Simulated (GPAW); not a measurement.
Crystal: Ca.

```xyz
1
Lattice="-2.2400 2.2400 2.2400 2.2400 -2.2400 2.2400 2.2400 2.2400 -2.2400" Properties=species:S:1:pos:R:3 pbc="T T T"
Ca    0.0000    0.0000    0.0000
```

This isn't the form of Ca at room conditions, which is fcc.

```yaml
Program: GPAW 26.7.0
Task: relaxation of cell and atoms
Functional: LDA
Potentials_or_basis: the program's PAW data sets (release 1.2.1) made for this functional
Cutoff: 600 eV
Basis: pw
k_mesh: 8 × 8 × 8
Occupations: fermi-dirac, width 0.05 eV
Spin: no spin polarisation
```

At the start: pressure -2.4 GPa; volume 44.96 Å³/atom.

Q: Where does the relaxation end?

A: Over 4 steps the energy falls by 61.0 meV/atom and the volume is 37.82 Å³/atom (-15.9 %); space group Im-3m (No. 229, to 0.05 Å).

Step by step:
| step | energy change (eV) | largest force (eV/Å) | pressure (GPa) | volume (Å³) |
| --- | --- | --- | --- | --- |
| 1 | 0.0000 | 0.0000 | -2.43 | 44.96 |
| 2 | -0.0181 | 0.0000 | -2.11 | 43.66 |
| 3 | -0.0608 | 0.0000 | 0.24 | 37.30 |
| 4 | -0.0610 | 0.0000 | -0.03 | 37.82 |

Final structure:
```yaml
crystal:
  lattice:
    - [-2.11448, 2.11448, 2.11448]
    - [2.11448, -2.11448, 2.11448]
    - [2.11448, 2.11448, -2.11448]
  atoms:
    - { symbol: Ca, position: [0.00000, 0.00000, 0.00000] }
```

Caveat: the real-space grid changes only in steps as the cell moves; the volume moved by over 15 % at a fixed basis, so the end points are rough.

Time and hardware: the LDA cell relaxation behind this took 31 s of wall time on one thread of AMD EPYC 7R43 (Zen 3). The host was shared with other jobs, which can slow a run.
